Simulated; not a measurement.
Phonon dispersion of ZrS

Method: DFT PBEsol, scalar-relativistic, plane waves, PAW. Cutoff 420 eV, 16×16×16 k-points (Γ-centred), Fermi-Dirac smearing of 0.15 eV. No spin polarisation. Phonons by linear response, acoustic sum rule imposed.

Equilibrium structure at this level:
```
Zr S
1.0
     0.00000    2.58443    2.58443
     2.58443    0.00000    2.58443
     2.58443    2.58443    0.00000
Zr S
1 1
Direct
  0.00000 0.00000 0.00000
  0.50000 0.50000 0.50000
```

In a metal, frequencies and elastic constants depend on the k mesh and the smearing, soft modes and shear constants most. A semilocal functional can close a gap that the real compound has.

Force constants from linear response on a 4×4×4 q mesh.

Path: Γ–X–U | K–Γ–L–W–X. Distance along the path (Å⁻¹), then the branches (cm⁻¹, negative for imaginary):
```
0.000  0 0 0 260 260 260
0.152  31 31 56 261 261 268
0.304  54 54 99 264 264 289
0.456  61 61 121 268 268 312
0.608  48 48 116 275 275 329
0.760  -23 -23 68 284 284 337
0.912  -85 -54 -54 292 292 335
1.064  -129 -61 -61 296 296 328
1.216  -142 -61 -61 297 297 324
1.269  -142 -60 -60 298 298 324
1.323  -140 -59 -59 298 299 324
1.377  -136 -56 -56 300 302 323
1.431  -131 -52 -52 302 306 322
1.484  -126 -47 -45 304 310 321
1.538  -119 -41 -32 307 314 319
1.592  -111 -33 12 309 317 318
1.645  -102 -23 40 312 315 322
1.645  -102 -23 40 312 315 322
1.806  -72 38 86 306 317 332
1.968  -26 64 115 296 317 336
2.129  53 88 128 286 313 334
2.290  70 107 124 278 304 323
2.451  72 106 111 270 291 305
2.612  59 78 93 265 276 284
2.773  33 42 54 261 264 266
2.935  0 0 0 260 260 260
3.066  32 32 43 262 262 263
3.198  61 61 79 268 268 274
3.329  84 84 102 278 278 290
3.461  100 100 110 289 289 307
3.593  100 110 110 299 299 323
3.724  75 116 116 307 307 335
3.856  38 119 119 312 312 343
3.987  -15 120 120 314 314 346
4.095  -31 118 118 314 314 345
4.202  -53 112 112 315 315 343
4.310  -71 100 106 315 315 339
4.417  -83 79 102 314 315 335
4.525  -89 38 103 313 314 330
4.632  -91 -58 107 311 312 327
4.739  -90 -83 111 310 310 325
4.847  -90 -90 112 309 309 324
4.923  -96 -86 108 307 312 323
4.999  -104 -83 97 305 314 321
5.075  -113 -80 79 303 317 318
5.151  -122 -76 55 302 313 320
5.227  -130 -72 14 300 308 322
5.303  -137 -66 -44 299 302 323
5.379  -141 -62 -57 298 299 324
5.455  -142 -61 -61 297 297 324
```

Cost: 1 run of about 27 core-minutes, on AMD EPYC 7R43 (Zen 3) (shared hosts).